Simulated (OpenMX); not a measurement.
# Fe (Im-3m) in OpenMX: equation of state

How stiff is Fe in PBE, and what volume does it want? The cell is scaled to several volumes.

Program: OpenMX 3.8.5. These are calculated values, not measurements. Logs are shortened: lines on timing, memory, paths and dates and some standing lists are left out, and cuts for length are marked.

## 1. Starting point

Symmetry: Im-3m, No. 229, cubic system. Conventional cell: a = 2.886 Å, b = 2.886 Å, c = 2.886 Å, α = 90.00°, β = 90.00°, γ = 90.00°. Around Fe (site symmetry m-3m) lie 8 Fe at 2.50 Å.

## 2. Single point, PBE, collinear spin, ferromagnetic start, 12.02 Å³/atom

Contents of Fe.dat:

```
System.CurrrentDirectory             ./
System.Name                          Fe
DATA.PATH                            ./DFT_DATA13
level.of.stdout                      1
level.of.fileout                     0
Species.Number                       1
<Definition.of.Atomic.Species
  Fe  Fe6.0H-s3p2d2          Fe_PBE13H
Definition.of.Atomic.Species>

Atoms.Number                         1
Atoms.SpeciesAndCoordinates.Unit     FRAC
<Atoms.SpeciesAndCoordinates
    1  Fe    0.0000000000    0.0000000000    0.0000000000   9.500  6.500
Atoms.SpeciesAndCoordinates>

Atoms.UnitVectors.Unit               Ang
<Atoms.UnitVectors
    -1.4430000000    1.4430000000    1.4430000000
     1.4430000000   -1.4430000000    1.4430000000
     1.4430000000    1.4430000000   -1.4430000000
Atoms.UnitVectors>

scf.XcType                           GGA-PBE
scf.SpinPolarization                 on
scf.ElectronicTemperature            580.226
scf.energycutoff                     500.0
scf.maxIter                          160
scf.EigenvalueSolver                 band
scf.Kgrid                            13 13 13
scf.Mixing.Type                      rmm-diisk
scf.Init.Mixing.Weight               0.01
scf.Min.Mixing.Weight                0.001
scf.Max.Mixing.Weight                0.2
scf.Mixing.History                   40
scf.Mixing.StartPulay                15
scf.criterion                        1.0e-8
MD.Type                              nomd
```

Potentials or basis: OpenMX 2013 PBE set, Fe6.0H-s3p2d2, fixed grid of 27 × 27 × 27 points.

Command:

```bash
$ openmx Fe.dat -nt 1 > Fe.std
```

Fe.out:

```text
Required cutoff energy (Ryd) for 3D-grids = 500.0000
      Used cutoff energy (Ryd) for 3D-grids = 483.8012, 483.8012, 483.8012
  Num. of grids of a-, b-, and c-axes = 27, 27, 27

  Num.Grid1.    27
  Num.Grid2.    27
  Num.Grid3.    27

  Cell_Volume =     81.106468493318 (Bohr^3)
  GridVol     =      0.004120635497 (Bohr^3)
  Cell vectors (bohr) of the grid cell (gtv)
    gtv_a = -0.100995355612,  0.100995355612,  0.100995355612
    gtv_b =  0.100995355612, -0.100995355612,  0.100995355612
    gtv_c =  0.100995355612,  0.100995355612, -0.100995355612
    |gtv_a| =  0.174929087248
    |gtv_b| =  0.174929087248
    |gtv_c| =  0.174929087248

***********************************************************

***********************************************************
                  SCF history at MD= 1
***********************************************************

   SCF=   1  NormRD=  1.000000000000  Uele= -21.141711153484
   SCF=   2  NormRD=  2.429002780564  Uele= -21.163170997174
   SCF=   3  NormRD=  2.421591807596  Uele= -21.166063957747
   SCF=   4  NormRD=  1.483019987318  Uele= -21.565393085394
   SCF=   5  NormRD=  1.101598574189  Uele= -21.723237580601
   SCF=   6  NormRD=  0.891265679775  Uele= -21.781903115978
   SCF=   7  NormRD=  0.739173795978  Uele= -21.806451830410
   SCF=   8  NormRD=  0.621112797149  Uele= -21.818650364059
   SCF=   9  NormRD=  0.527571193685  Uele= -21.825942520045
   SCF=  10  NormRD=  0.452728623142  Uele= -21.831185213420
[... 9 lines left out ...]
   SCF=  20  NormRD=  0.003196761775  Uele= -21.865800709671
   SCF=  21  NormRD=  0.001963636174  Uele= -21.866153451658
   SCF=  22  NormRD=  0.001155121363  Uele= -21.866273099100
   SCF=  23  NormRD=  0.000328839143  Uele= -21.866315851538
   SCF=  24  NormRD=  0.000037380306  Uele= -21.866341904462
   SCF=  25  NormRD=  0.000005274642  Uele= -21.866344227502
   SCF=  26  NormRD=  0.000000787932  Uele= -21.866342786576
   SCF=  27  NormRD=  0.000000158237  Uele= -21.866342932926
   SCF=  28  NormRD=  0.000000040194  Uele= -21.866342975269
   SCF=  29  NormRD=  0.000000018833  Uele= -21.866342981350

***********************************************************
        Total energy (Hartree) at MD = 1
***********************************************************

  Uele.        -21.866342981350

  Ukin.         67.898939131573
  UH0.       -1440.148699889889
  UH1.           0.005536640487
  Una.         -53.277459686154
  Unl.         -18.143989566067
  Uxc0.         -8.349696648340
  Uxc1.         -6.216076599888
  Ucore.      1333.715897457609
  Uhub.          0.000000000000
  Ucs.           0.000000000000
  Uzs.           0.000000000000
  Uzo.           0.000000000000
  Uef.           0.000000000000
  UvdW           0.000000000000
  Utot.       -124.515549160670

  Note:
[... 19 lines left out ...]
  (see also PRB 72, 045121(2005) for the energy contributions)

  Chemical potential (Hartree)      -0.205321445438

***********************************************************
           Eigenvalues (Hartree) of SCF KS-eq.
***********************************************************

   Chemical Potential (Hatree) =  -0.20532144543843
   Number of States            =  16.00000000000000
   Eigenvalues
              Up-spin           Down-spin

   kloop=0
   k1=  -0.46154 k2=  -0.46154 k3=  -0.46154

    1   -3.43664187543208  -3.32960223477822
    2   -2.19453130293295  -2.09060842046621
    3   -2.19453127864071  -2.09060833137905
    4   -2.19360366709433  -2.08942667442662
    5   -0.36765027217712  -0.29603999779684
    6   -0.36765025475094  -0.29603996599338
[... 8 lines left out ...]
   15    0.62512085284491   0.67565871478495
   16    2.25535965680837   2.27534971494849
   [... 3 higher levels ...]

   kloop=1
   k1=  -0.46154 k2=  -0.46154 k3=  -0.38461

    1   -3.43689890803154  -3.32988410022437
    2   -2.19541747599132  -2.09157303536053
    3   -2.19428086233281  -2.09029075195934
    4   -2.19251024429435  -2.08815264569710
    5   -0.35841084110064  -0.28667961408743
    6   -0.35656339394548  -0.28657166070007
[... 8 lines left out ...]
   15    0.75082010140027   0.79579906819772
   16    1.81332301549129   1.81636182473166
   [... 3 higher levels ...]

   [... 1096 further k-points ...]

   kloop=1098
   k1=   0.00000 k2=  -0.00000 k3=   0.00000

    1   -3.44086834020242  -3.33423346401687
    2   -2.18604079323323  -2.08102728769814
    3   -2.18602699378538  -2.08102719608385
    4   -2.18602697471204  -2.08091147354989
    5   -0.50324020642260  -0.49581624877350
    6   -0.28775370390624  -0.20952020833970
[... 8 lines left out ...]
   15    1.14843407222689   1.20748375688117
   16    1.14843412539962   1.20748387147209
   [... 3 higher levels ...]

***********************************************************
                   Mulliken populations
***********************************************************

  Total spin moment (muB)   2.343324976

                    Up spin      Down spin     Sum           Diff
      1   Fe      9.171662488  6.828337512  16.000000000   2.343324976

 Sum of MulP: up   =     9.17166 down          =     6.82834
              total=    16.00000 ideal(neutral)=    16.00000

  Decomposed Mulliken populations

    1   Fe          Up spin      Down spin     Sum           Diff
            multiple
  s           0    0.998834386  0.999700231   1.998534617  -0.000865845
   sum over m      0.998834386  0.999700231   1.998534617  -0.000865845
  s           1    0.325353183  0.338045547   0.663398730  -0.012692364
   sum over m      0.325353183  0.338045547   0.663398730  -0.012692364
  s           2    0.000364687  0.004258190   0.004622877  -0.003893503
   sum over m      0.000364687  0.004258190   0.004622877  -0.003893503
   sum over m+mul  1.324552255  1.342003968   2.666556224  -0.017451713
  px          0    0.997354976  0.999636951   1.996991927  -0.002281975
  py          0    0.997354975  0.999636951   1.996991926  -0.002281975
  pz          0    0.997354975  0.999636951   1.996991926  -0.002281976
   sum over m      2.992064927  2.998910853   5.990975779  -0.006845926
  px          1    0.091300565  0.139995719   0.231296284  -0.048695154
  py          1    0.091300576  0.139995681   0.231296258  -0.048695105
  pz          1    0.091300563  0.139995695   0.231296258  -0.048695132
   sum over m      0.273901704  0.419987095   0.693888799  -0.146085391
   sum over m+mul  3.265966631  3.418897947   6.684864578  -0.152931317
  d3z^2-r^2   0    0.953106192  0.300033739   1.253139931   0.653072453
  dx^2-y^2    0    0.953106199  0.300033712   1.253139911   0.653072487
  dxy         0    0.895611856  0.478433244   1.374045100   0.417178612
  dxz         0    0.895611740  0.478433313   1.374045053   0.417178427
  dyz         0    0.895611971  0.478433127   1.374045097   0.417178844
   sum over m      4.593047957  2.035367135   6.628415092   2.557680822
  d3z^2-r^2   1   -0.001906078  0.006676920   0.004770842  -0.008582998
  dx^2-y^2    1   -0.001906075  0.006676923   0.004770848  -0.008582998
  dxy         1   -0.002697401  0.006238206   0.003540805  -0.008935608
  dxz         1   -0.002697398  0.006238206   0.003540808  -0.008935604
  dyz         1   -0.002697402  0.006238206   0.003540803  -0.008935608
   sum over m     -0.011904355  0.032068462   0.020164106  -0.043972817
   sum over m+mul  4.581143602  2.067435597   6.648579199   2.513708006

***********************************************************
       xyz-coordinates (Ang) and forces (Hartree/Bohr)
***********************************************************

<coordinates.forces
  1
    1    Fe     0.00000   0.00000   0.00000  -0.000000000000  0.000000000000  0.000000000000
coordinates.forces>

***********************************************************
       Fractional coordinates of the final structure
***********************************************************

     1     Fe     0.00000000000000   0.00000000000000   0.00000000000000
```

Run time: 1.7 min. Hardware: 1 thread of Arm Neoverse V2, shared host; peak memory 0.41 GiB.

Results:

| Item | Value |
| --- | --- |
| Free energy | -3388.2505 eV |
| Band gap on the k mesh | none (metal or under the smearing width) |
| Net moment | 2.34 μB per cell |
| Site moments | Fe +2.34 μB |

Caveat: the basis of atomic orbitals isn't converged, which shifts pressures, moduli and gaps.

## 3. Single point, PBE, collinear spin, ferromagnetic start, 11.78 Å³/atom (volume scaled by 0.98)

Changes to Fe.dat since step 2:

```diff
@@ -18,5 +18,5 @@
 <Atoms.UnitVectors
-    -1.4430000000    1.4430000000    1.4430000000
-     1.4430000000   -1.4430000000    1.4430000000
-     1.4430000000    1.4430000000   -1.4430000000
+    -1.4333151444    1.4333151444    1.4333151444
+     1.4333151444   -1.4333151444    1.4333151444
+     1.4333151444    1.4333151444   -1.4333151444
 Atoms.UnitVectors>
@@ -26,3 +26,2 @@
 scf.ElectronicTemperature            580.226
-scf.energycutoff                     500.0
 scf.maxIter                          160
@@ -38 +37,3 @@
 MD.Type                              nomd
+scf.Ngrid                            27 27 27
+scf.energycutoff                     500.0
```

Potentials or basis: OpenMX 2013 PBE set, Fe6.0H-s3p2d2, fixed grid of 27 × 27 × 27 points.

Command:

```bash
$ openmx Fe.dat -nt 1 > Fe.std
```

Run time: 1.7 min. Hardware: 1 thread of Arm Neoverse V2, shared host; peak memory 0.41 GiB.

The run converged. Its results:

```yaml
Free_energy: -3388.2590 eV
Band_gap_on_the_k_mesh: none (metal or under the smearing width)
Net_moment: 2.28 μB per cell
Site_moments: Fe +2.28 μB
```

Caveat: the basis of atomic orbitals isn't converged, which shifts pressures, moduli and gaps.

## 4. Single point, PBE, collinear spin, ferromagnetic start, 12.26 Å³/atom (volume scaled by 1.02)

Changes to Fe.dat since step 3:

```diff
@@ -18,5 +18,5 @@
 <Atoms.UnitVectors
-    -1.4333151444    1.4333151444    1.4333151444
-     1.4333151444   -1.4333151444    1.4333151444
-     1.4333151444    1.4333151444   -1.4333151444
+    -1.4525565699    1.4525565699    1.4525565699
+     1.4525565699   -1.4525565699    1.4525565699
+     1.4525565699    1.4525565699   -1.4525565699
 Atoms.UnitVectors>
```

Command:

```bash
$ openmx Fe.dat -nt 1 > Fe.std
```

Run time: 100 s. Hardware: 1 thread of Arm Neoverse V2, shared host; peak memory 0.41 GiB.

Results (log left out):

```yaml
Free_energy: -3388.2379 eV
Band_gap_on_the_k_mesh: none (metal or under the smearing width)
Net_moment: 2.42 μB per cell
Site_moments: Fe +2.42 μB
```

Caveat: the basis of atomic orbitals isn't converged, which shifts pressures, moduli and gaps.

## 5. Single point, PBE, collinear spin, ferromagnetic start, 11.54 Å³/atom (volume scaled by 0.96)

Changes to Fe.dat since step 4:

```diff
@@ -18,5 +18,5 @@
 <Atoms.UnitVectors
-    -1.4525565699    1.4525565699    1.4525565699
-     1.4525565699   -1.4525565699    1.4525565699
-     1.4525565699    1.4525565699   -1.4525565699
+    -1.4234976093    1.4234976093    1.4234976093
+     1.4234976093   -1.4234976093    1.4234976093
+     1.4234976093    1.4234976093   -1.4234976093
 Atoms.UnitVectors>
```

Command:

```bash
$ openmx Fe.dat -nt 1 > Fe.std
```

It took 1.8 min on 1 thread of Arm Neoverse V2, shared host; peak memory 0.42 GiB.

Results (log left out):

```yaml
Free_energy: -3388.2633 eV
Band_gap_on_the_k_mesh: none (metal or under the smearing width)
Net_moment: 2.21 μB per cell
Site_moments: Fe +2.21 μB
```

Caveat: the basis of atomic orbitals isn't converged, which shifts pressures, moduli and gaps.

## 6. Single point, PBE, collinear spin, ferromagnetic start, 12.50 Å³/atom (volume scaled by 1.04)

Changes to Fe.dat since step 5:

```diff
@@ -18,5 +18,5 @@
 <Atoms.UnitVectors
-    -1.4234976093    1.4234976093    1.4234976093
-     1.4234976093   -1.4234976093    1.4234976093
-     1.4234976093    1.4234976093   -1.4234976093
+    -1.4619890197    1.4619890197    1.4619890197
+     1.4619890197   -1.4619890197    1.4619890197
+     1.4619890197    1.4619890197   -1.4619890197
 Atoms.UnitVectors>
```

Potentials or basis: OpenMX 2013 PBE set, Fe6.0H-s3p2d2, fixed grid of 27 × 27 × 27 points.

Command:

```bash
$ openmx Fe.dat -nt 1 > Fe.std
```

Run time: 88 s. Hardware: 1 thread of Arm Neoverse V2, shared host; peak memory 0.38 GiB.

It converged, with:

- Free energy: -3388.2232 eV
- Band gap on the k mesh: none (metal or under the smearing width)
- Net moment: 2.53 μB per cell
- Site moments: Fe +2.53 μB

Caveat: the basis of atomic orbitals isn't converged, which shifts pressures, moduli and gaps.

## 7. Single point, PBE, collinear spin, ferromagnetic start, 11.30 Å³/atom (volume scaled by 0.94)

Changes to Fe.dat since step 6:

```diff
@@ -18,5 +18,5 @@
 <Atoms.UnitVectors
-    -1.4619890197    1.4619890197    1.4619890197
-     1.4619890197   -1.4619890197    1.4619890197
-     1.4619890197    1.4619890197   -1.4619890197
+    -1.4135427549    1.4135427549    1.4135427549
+     1.4135427549   -1.4135427549    1.4135427549
+     1.4135427549    1.4135427549   -1.4135427549
 Atoms.UnitVectors>
```

Command:

```bash
$ openmx Fe.dat -nt 1 > Fe.std
```

It took 2 min on 1 thread of Arm Neoverse V2, shared host; peak memory 0.44 GiB.

The run converged. Its results:

| Quantity | Value |
| --- | --- |
| Free energy | -3388.2621 eV |
| Band gap on the k mesh | none (metal or under the smearing width) |
| Net moment | 2.16 μB per cell |
| Site moments | Fe +2.16 μB |

Caveat: the basis of atomic orbitals isn't converged, which shifts pressures, moduli and gaps.

## 8. Single point, PBE, collinear spin, ferromagnetic start, 12.74 Å³/atom (volume scaled by 1.06)

Changes to Fe.dat since step 7:

```diff
@@ -18,5 +18,5 @@
 <Atoms.UnitVectors
-    -1.4135427549    1.4135427549    1.4135427549
-     1.4135427549   -1.4135427549    1.4135427549
-     1.4135427549    1.4135427549   -1.4135427549
+    -1.4713013028    1.4713013028    1.4713013028
+     1.4713013028   -1.4713013028    1.4713013028
+     1.4713013028    1.4713013028   -1.4713013028
 Atoms.UnitVectors>
```

Command:

```bash
$ openmx Fe.dat -nt 1 > Fe.std
```

Wall time 86 s (1 thread of Arm Neoverse V2, shared host); peak memory 0.38 GiB.

Results (log left out):

```
Free energy            : -3388.2065 eV
Band gap on the k mesh : none (metal or under the smearing width)
Net moment             : 2.59 μB per cell
Site moments           : Fe +2.59 μB
```

Caveat: the basis of atomic orbitals isn't converged, which shifts pressures, moduli and gaps.

## 9. Equation of state, PBE, collinear spin, ferromagnetic start

Potentials or basis: OpenMX 2013 PBE set, Fe6.0H-s3p2d2, fixed grid of 27 × 27 × 27 points.

No new run: the results of the series are fitted here.

Results:

```
Equilibrium volume : 11.47 Å³/atom (rough: see the caveat)
Bulk modulus       : 190 GPa (rough)
```

Energy against volume, from the lowest point:
| volume (Å³/atom) | energy (meV/atom) |
| --- | --- |
| 11.298 | 1.16 |
| 11.538 | 0.00 |
| 11.778 | 4.27 |
| 12.019 | 12.79 |
| 12.259 | 25.37 |
| 12.499 | 40.09 |
| 12.740 | 56.73 |

Caveat: the fit is doubtful: noisy points or a state that changes with volume; volumes in these bases differ from converged ones by about 1 %, for some elements by several; the basis of atomic orbitals isn't converged, which shifts pressures, moduli and gaps.
